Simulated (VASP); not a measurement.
YIn3:

```xyz
4
Lattice="4.5094 0.0000 0.0000 0.0000 4.5094 0.0000 0.0000 0.0000 4.5094" Properties=species:S:1:pos:R:3 pbc="T T T"
Y     0.0000    0.0000    0.0000
In    0.0000    2.2547    2.2547
In    2.2547    0.0000    2.2547
In    2.2547    2.2547    0.0000
```

The cell comes from a database or a generator and needn't be the stable form of this composition.

The cell isn't the ideal one: Ga replaced by In, lengths x 1.065, strained and moved within the space group.

Base run:

| Item | Value |
| --- | --- |
| Program | VASP 6.6.1 |
| Functional | PBE |
| Potentials or basis | VASP PAW PBE potentials, release 64 (Y_sv, In_d) |
| Cutoff | 520 eV |
| k mesh | 4 × 4 × 4 |
| Occupations | gaussian, width 0.1 eV |
| Spin | no spin polarisation |

Its results: band gap on the k mesh none (metal or under the smearing width); pressure 7.1 GPa.

Q: The run is repeated on the same cell with these changes: k mesh from 4 × 4 × 4 to 10 × 10 × 10; further incar settings from ALGO = Fast; EDIFF = 1e-06; NBANDS = 33 to ALGO = Fast; EDIFF = 1e-07; NBANDS = 33. What comes out?

A: Band gap on the k mesh none (metal or under the smearing width); pressure 6.2 GPa.

Of two timed runs behind this (PBE single point; inputs of 4 atoms), the shorter took 86 s of wall time and the longer 5.5 min, on one MPI rank of Intel Xeon Platinum 8488C (Sapphire Rapids). Launch command: `mpirun -np 1 vasp_std > vasp.out`. The hosts were shared with other jobs, which can slow a run.
